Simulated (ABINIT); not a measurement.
# BeSe (F-43m) in ABINIT: notebook, part 2 of 2

ABINIT 10.8.3 (patched build).

### 3 Band structure, r2SCAN

Input file run.abi:

```
ndtset 2

pp_dirpath "./"
pseudos "Se.GGA_PBE-JTH.xml, Be.GGA_PBE-JTH.xml"

acell 3.5850313806 3.5850313806 3.5850313806 Angstrom
rprim
     0.0000000000     0.7071067812     0.7071067812
     0.7071067812     0.0000000000     0.7071067812
     0.7071067812     0.7071067812     0.0000000000
ntypat 2
znucl 34 4
natom 2
typat 1 2
xred
     0.7500000000     0.7500000000     0.7500000000
     0.0000000000     0.0000000000     0.0000000000

ecut 23.0
pawecutdg 45.0

ixc -497498
usekden 1
pawxcdev 0

occopt 3
tsmear 0.00183747

nstep 100

iomode 3
prtwf 0
prteig 0
prtebands 0
enunit 1
prtden1 1
prtkden1 1

kptopt1 1
ngkpt1 9 9 9
nshiftk1 1
shiftk1 0.0 0.0 0.0
nband1 9
tolvrs1 1.0e-7

iscf2 -2
getden2 1
getkden2 1
nband2 15
nbdbuf2 4
tolwfr2 1.0e-11
kptopt2 -9
ndivsm2 6
prteig2 1
prtvol2 -3
kptbounds2
     0.0000000000     0.0000000000     0.0000000000
     0.5000000000     0.0000000000     0.5000000000
     0.5000000000     0.2500000000     0.7500000000
     0.3750000000     0.3750000000     0.7500000000
     0.0000000000     0.0000000000     0.0000000000
     0.5000000000     0.5000000000     0.5000000000
     0.6250000000     0.2500000000     0.6250000000
     0.5000000000     0.2500000000     0.7500000000
     0.5000000000     0.5000000000     0.5000000000
     0.3750000000     0.3750000000     0.7500000000
```

Potentials or basis: JTH PAW PBE v2.0.

Started as:

```console
$ abinit run.abi > log 2>&1
```

Hardware: 1 thread of Arm Neoverse V2, shared host.

Results (log left out):

```
Free energy                                           : -387.1402 eV
Pressure                                              : 4.7 GPa
Band gap on the k mesh                                : 3.07 eV, indirect (least direct gap 5.48 eV)
Band gap along the path                               : 2.99 eV, indirect (least direct gap 5.46 eV)
Valence electrons inside the program's atomic spheres : Se 4.16; Be 2.53
```

Levels at the corners of the path, in eV from the valence-band top:
| point | band 2 | band 3 | band 4 | band 5 | band 6 | band 7 | band 8 | band 9 |
| --- | --- | --- | --- | --- | --- | --- | --- | --- |
| Γ | -14.63 | 0.00 | 0.00 | 0.00 | 5.48 | 5.57 | 5.57 | 5.57 |
| X | -12.57 | -5.48 | -2.88 | -2.88 | 2.99 | 4.62 | 13.20 | 13.20 |
| W | -12.52 | -4.75 | -4.14 | -3.57 | 6.68 | 8.06 | 8.14 | 8.92 |
| K | -12.59 | -5.02 | -4.36 | -2.40 | 4.19 | 7.51 | 10.82 | 11.40 |
| Γ | -14.63 | 0.00 | 0.00 | 0.00 | 5.48 | 5.57 | 5.57 | 5.57 |
| L | -13.10 | -6.16 | -1.16 | -1.16 | 5.10 | 6.54 | 6.54 | 11.02 |
| U | -12.59 | -5.02 | -4.36 | -2.40 | 4.19 | 7.51 | 10.82 | 11.40 |
| W | -12.52 | -4.75 | -4.14 | -3.57 | 6.68 | 8.06 | 8.14 | 8.92 |
| L | -13.10 | -6.16 | -1.16 | -1.16 | 5.10 | 6.54 | 6.54 | 11.02 |
| K | -12.59 | -5.02 | -4.36 | -2.40 | 4.19 | 7.51 | 10.82 | 11.40 |

Caveat: totals of a meta-GGA on PAW files have another zero than those of a GGA; the PAW data sets were made with another functional, which shifts forces and pressure a little; the mesh misses the band edges, which the band path finds closer together. r2SCAN opens gaps a little over a GGA but as a rule still falls short of measured ones.

### 4 Band structure, TB-mBJ

Edit run.abi of step 3 so:

```diff
@@ -3,3 +3,3 @@
 pp_dirpath "./"
-pseudos "Se.GGA_PBE-JTH.xml, Be.GGA_PBE-JTH.xml"
+pseudos "Se.LDA_PW-JTH.xml, Be.LDA_PW-JTH.xml"
 
@@ -21,3 +21,3 @@
 
-ixc -497498
+ixc -208012
 usekden 1
@@ -29,2 +29,5 @@
 nstep 100
+diemix 0.3
+optforces 0
+optstress 0
```

Potentials or basis: JTH PAW LDA v2.0.

Started as:

```console
$ abinit run.abi > log 2>&1
```

Hardware: 1 thread of Arm Neoverse V2, shared host.

The run converged. Its results:

```
Band gap on the k mesh                                : 3.59 eV, indirect (least direct gap 5.81 eV)
Band gap along the path                               : 3.52 eV, indirect (least direct gap 5.77 eV)
Valence electrons inside the program's atomic spheres : Se 4.21; Be 2.50
```

Levels at the corners of the path, in eV from the valence-band top:
```
point  band 2  band 3  band 4  band 5  band 6  band 7  band 8  band 9
    Γ  -13.95    0.00    0.00    0.00    5.81    5.81    5.81    5.87
    X  -12.05   -5.09   -2.62   -2.62    3.52    4.81   13.35   13.35
    W  -12.01   -4.44   -3.74   -3.19    6.94    8.16    8.38    8.88
    K  -12.07   -4.67   -3.93   -2.18    4.57    7.62   10.91   11.60
    Γ  -13.95    0.00    0.00    0.00    5.81    5.81    5.81    5.87
    L  -12.54   -5.67   -1.05   -1.05    5.29    6.72    6.72   11.56
    U  -12.07   -4.67   -3.93   -2.18    4.57    7.62   10.91   11.60
    W  -12.01   -4.44   -3.74   -3.19    6.94    8.16    8.38    8.88
    L  -12.54   -5.67   -1.05   -1.05    5.29    6.72    6.72   11.56
    K  -12.07   -4.67   -3.93   -2.18    4.57    7.62   10.91   11.60
```

Caveat: the constant c of TB-mBJ comes from the pseudo density here, which moves gaps by up to 0.3 eV between sets of potentials; the PAW data sets were made with another functional, which shifts forces and pressure a little.

### 5 Equation of state, LDA

Input file run.abi:

```
ndtset 7
getwfk -1
scalecart1 3*0.9795861087
scalecart2 3*0.9864848297
scalecart3 3*0.9932883884
scalecart4 3*1.0000000000
scalecart5 3*1.0066227096
scalecart6 3*1.0131594038
scalecart7 3*1.0196128224

pp_dirpath "./"
pseudos "Se.LDA_PW-JTH.xml, Be.LDA_PW-JTH.xml"

acell 3.5850313806 3.5850313806 3.5850313806 Angstrom
rprim
     0.0000000000     0.7071067812     0.7071067812
     0.7071067812     0.0000000000     0.7071067812
     0.7071067812     0.7071067812     0.0000000000
ntypat 2
znucl 34 4
natom 2
typat 1 2
xred
     0.7500000000     0.7500000000     0.7500000000
     0.0000000000     0.0000000000     0.0000000000

ecut 19.0
pawecutdg 38.0

kptopt 1
ngkpt 9 9 9
nshiftk 1
shiftk 0.0 0.0 0.0

ixc 7

nband 9
occopt 3
tsmear 0.00183747

nstep 100
tolvrs 1.0e-9

iomode 3
prtwf 1
prtden 0
prteig 0
prtebands 0
enunit 2
```

Potentials or basis: JTH PAW LDA v2.0.

Started as:

```console
$ abinit run.abi > log 2>&1
```

run.abo:

```text
.Version 10.8.3 of ABINIT
 DATASET    1 : space group F-4 3 m (#216); Bravais cF (face-center cubic)
================================================================================
 Values of the parameters that define the memory need for DATASET  1.
     intxc =       0    ionmov =       0      iscf =      17    lmnmax =       8
     lnmax =       4     mgfft =      30  mpssoang =       2    mqgrid =    3001
     natom =       2  nloc_mem =       2    nspden =       1   nspinor =       1
    nsppol =       1      nsym =      24    n1xccc =       1    ntypat =       2
    occopt =       3   xclevel =       1
       mpw =         836          nfft =       27000          nkpt =          35
 PAW method is used; the additional fine FFT grid is defined by:
   mgfftf=        40    nfftf =     64000
================================================================================
================================================================================
[... 71 lines left out ...]
 DATASET    7 : space group F-4 3 m (#216); Bravais cF (face-center cubic)
[... 1521 lines left out ...]
                      -0.0000000000E+00 -0.0000000000E+00 -0.0000000000E+00
            fcart5    -0.0000000000E+00 -0.0000000000E+00 -0.0000000000E+00
                      -0.0000000000E+00 -0.0000000000E+00 -0.0000000000E+00
[... 38 lines left out ...]
                       0.0000000000E+00  0.0000000000E+00  0.0000000000E+00
           xangst1     3.7248761784E+00  3.7248761784E+00  3.7248761784E+00
                       0.0000000000E+00  0.0000000000E+00  0.0000000000E+00
           xangst2     3.7511085650E+00  3.7511085650E+00  3.7511085650E+00
                       0.0000000000E+00  0.0000000000E+00  0.0000000000E+00
           xangst3     3.7769790969E+00  3.7769790969E+00  3.7769790969E+00
                       0.0000000000E+00  0.0000000000E+00  0.0000000000E+00
           xangst4     3.8025000001E+00  3.8025000001E+00  3.8025000001E+00
                       0.0000000000E+00  0.0000000000E+00  0.0000000000E+00
           xangst5     3.8276828533E+00  3.8276828533E+00  3.8276828533E+00
                       0.0000000000E+00  0.0000000000E+00  0.0000000000E+00
           xangst6     3.8525386330E+00  3.8525386330E+00  3.8525386330E+00
                       0.0000000000E+00  0.0000000000E+00  0.0000000000E+00
           xangst7     3.8770777572E+00  3.8770777572E+00  3.8770777572E+00
                       0.0000000000E+00  0.0000000000E+00  0.0000000000E+00
             xred      7.5000000000E-01  7.5000000000E-01  7.5000000000E-01
                       0.0000000000E+00  0.0000000000E+00  0.0000000000E+00
 Calculation completed.
```

Results:

| Property | Result |
| --- | --- |
| Equilibrium volume | 16.42 Å³/atom |
| Bulk modulus | 84 GPa |
| Pressure derivative of the bulk modulus | 3.8 |

Energy against volume, from the lowest point:
| volume (Å³/atom) | energy (meV/atom) |
| --- | --- |
| 15.313 | 21.45 |
| 15.639 | 10.16 |
| 15.965 | 3.15 |
| 16.290 | 0.00 |
| 16.616 | 0.37 |
| 16.942 | 3.92 |
| 17.268 | 10.41 |

Caveat: pressures at fixed basis lie under the slope of the energies.

### 6 The runs side by side

```tsv
task	level	potentials or basis	cutoff (eV)	fine-grid cutoff	gap on the mesh (eV)	pressure (GPa)
band structure	PBEsol	JTH PAW PBE v2.0	517	1034.03 eV	2.46	3.0
band structure	r2SCAN	JTH PAW PBE v2.0	626	1224.51 eV	3.07	4.7
band structure	TB-mBJ	JTH PAW LDA v2.0	626	1224.51 eV	3.59	-
equation of state	LDA	JTH PAW LDA v2.0	517	1034.03 eV	-	-
```

Alike in all rows: no spin polarisation; cell as given; k mesh 9 × 9 × 9; smearing fermi-dirac 0.05 eV.

Caveats: the PAW data sets were made with another functional, which shifts forces and pressure a little (some runs); the mesh misses the band edges, which the band path finds closer together (some runs); totals of a meta-GGA on PAW files have another zero than those of a GGA (some runs); the constant c of TB-mBJ comes from the pseudo density here, which moves gaps by up to 0.3 eV between sets of potentials (some runs); pressures at fixed basis lie under the slope of the energies (some runs).

Absolute energies hang on the potentials; compare differences alone.
